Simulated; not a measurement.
Wanted: the native input for a run.

* Task: single point
* Functional: PBE
* Potentials or basis: built-in PAW
* Cutoff: 420 eV (not typed: the program's choice for these potentials)
* k mesh: 8 × 8 × 5
* Occupations: gaussian, width 0.022 eV
* Spin: no spin polarisation

TiAs:

```
As Ti
1.0
     3.68019    0.00000    0.00000
    -1.84009    3.18714    0.00000
     0.00000    0.00000    6.02367
As Ti
2 2
Direct
  0.33333 0.66667 0.25000
  0.66667 0.33333 0.75000
  0.00000 0.00000 0.00000
  0.00000 0.00000 0.50000
```

The cell is a database's computed one.

One way to write it, as run:

input.yaml

```yaml
crystal:
  lattice:
    - [3.6801875022, 0.0, 0.0]
    - [-1.8400937511, 3.1871358676, 0.0]
    - [0.0, 0.0, 6.02366704]
  atoms:
    - { symbol: As, position: [0.3333333333, 0.6666666667, 0.25] }
    - { symbol: As, position: [0.6666666667, 0.3333333333, 0.75] }
    - { symbol: Ti, position: [0.0, 0.0, 0.0] }
    - { symbol: Ti, position: [0.0, 0.0, 0.5] }
hamiltonian:
  xc: pbe
  pseudopotentials: { kind: paw }
kpoints:
  mp_grid: { grid: [8, 8, 5] }
scf:
  occupations: { method: gaussian, width: 0.022 }
output:
  forces: true
  stress: true
  eigenvalues: true
```

Potentials or basis: built-in PAW.

The run is started by

```console
$ dft run input.yaml --threads 2 --pin off --max-ram 5632MiB --backend cpu --events-out ev --progress --plain --runs-dir out
```

Results of the run:

```
Pressure               : 1.1 GPa
Band gap on the k mesh : none (metal or under the smearing width)
```

Run time: 3.9 s on 2 threads of Intel(R) Xeon(R) Processor @ 2.50GHz (Skylake/Cascade Lake), with other jobs on the host, peak memory 0.41 GiB.
